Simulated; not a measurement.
# InSb: the cost of one run

Program: an electronic-structure code. Level of theory: DFT PBE, scalar-relativistic, plane waves, PAW. These are calculated values, not measurements.

14 further runs of the same task are left out: 14 set aside as unsound or not needed. Runs told in other sessions of the task aren't counted.

**1. Starting point**

The structure is orthorhombic, space group Pmm2 (No. 25). The conventional cell has a = 3.091 Å, b = 6.234 Å, c = 3.091 Å, α = 90.00°, β = 90.00°, γ = 90.00°. In (site symmetry mm2) is surrounded by 4 In at 3.09 Å and 2 Sb at 3.12 Å. Sb (site symmetry mm2) is surrounded by 4 Sb at 3.09 Å and 2 In at 3.12 Å.

Structure file:

```cif
data_structure
_symmetry_space_group_name_H-M 'Pmm2'
_symmetry_Int_Tables_number 25
_cell_length_a 3.0909
_cell_length_b 6.2337
_cell_length_c 3.0909
_cell_angle_alpha 90.000
_cell_angle_beta 90.000
_cell_angle_gamma 90.000
_cell_volume 59.55
loop_
_atom_site_label
_atom_site_type_symbol
_atom_site_symmetry_multiplicity
_atom_site_Wyckoff_symbol
_atom_site_fract_x
_atom_site_fract_y
_atom_site_fract_z
_atom_site_occupancy
In1 In 1 a 0.00000 0.00000 0.12418 1
Sb1 Sb 1 b 0.00000 0.50000 0.12582 1
```

It goes back to an entry of the Materials Project, which need not be the stable form.

This cell was relaxed beforehand with the same method: volume 29.78 Å³/atom, gap on the mesh none (metal).

**2. Plan of the line**

Atoms count from 1 in the order of the input.

The energy is mapped over a free internal coordinate and the cell.

The axes are (1) shift of Sb2 along [0 0 1], its symmetry partners moved as symmetry demands (measured in the relaxed cell): 7 values from −0.15 Å; (2) volume per atom at fixed shape: 7 values from 27.39 to 32.16 Å³.

Nothing else is relaxed (all other coordinates fixed). Energies count from the relaxed crystal. Points are written as (first, second).

**3. Grid point (−0.15 Å, 27.39 Å³)**

input.yaml reads:

```yaml
crystal:
  lattice:
    - [3.006174911, 0.0, 0.0]
    - [0.0, 6.0628772924, 0.0]
    - [0.0, 0.0, 3.0061335871]
  atoms:
    - { symbol: In, position: [0.0, 0.0, 0.1241832772] }
    - { symbol: Sb, position: [0.0, 0.5, 0.077286442] }
basis:
  ecutwfc: 420
kpoints:
  mp_grid: { grid: [14, 8, 14] }
hamiltonian:
  xc: pbe
  pseudopotentials: { kind: paw, paw: { folder: soft_1 } }
scf:
  occupations: { method: gaussian, width: 0.15 }
output:
  forces: true
  stress: true
  eigenvalues: true
```

The run is started by

```
> dft run input.yaml --threads 2 --pin off --max-ram 4096MiB --backend cpu --events-out ev --progress --plain --runs-dir out
```

**Question.** How long does this run take on 2 threads of Arm Neoverse V1, shared host, and how much memory does it need?

About 17 s, with a peak of 0.57 GiB.
